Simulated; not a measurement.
What DFT gives for SrLi₂GeS₄

```
Ge S Sr Li
1.0
    -3.24183    3.24183    3.84094
     3.24183   -3.24183    3.84094
     3.24183    3.24183   -3.84094
Ge S Sr Li
1 4 1 2
Direct
  0.50000 0.50000 0.00000
  0.14205 0.53335 0.00000
  0.46665 0.46665 0.60870
  0.53335 0.14205 0.00000
  0.85795 0.85795 0.39130
  0.00000 0.00000 0.00000
  0.75000 0.25000 0.50000
  0.25000 0.75000 0.50000
```

Method: PBE, no spin polarisation; PAW, plane waves to 420 eV, 6×6×6 Γ-centred mesh, fermi-dirac occupations (width 0.1 eV), atoms fixed.

Question: Is it stable against the elements?

Answer: -1.25 eV an atom against the elements' usual phases (free molecules for gases, crystals otherwise, with no correction for O₂ or N₂), so it is bound against them; other compounds may still compete. Relaxing would lower it.

Question: Give the Bader charges.

Answer: Bader charges in e: Sr +1.51, Li +0.87, Ge +1.40, S -1.16. In the mean Sr gives up most and S takes most.

Question: Is the cell too large or too small?

Answer: The pressure is 3.8 GPa (compression positive), so with the atoms held at these fractions the cell would first expand.

Question: Which atom feels the largest force, and which way?

Answer: The largest is on S2 (and as large on other atoms): 0.65 eV/Å, components (0.38, -0.38, -0.37). It makes 180° with the line to a nearest neighbour, Ge1 at 2.18 Å, pointing away from it.

Question: Metal or insulator? Give the gap.

Answer: The gap is 2.24 eV, direct at the points sampled. A semilocal functional usually gives too small a gap.

Origin: a database entry at a rescaled volume.

Run time: the run behind this (8 atoms in its input) needed 59 s (wall time) on one thread (processor not recorded). The program was a development build.
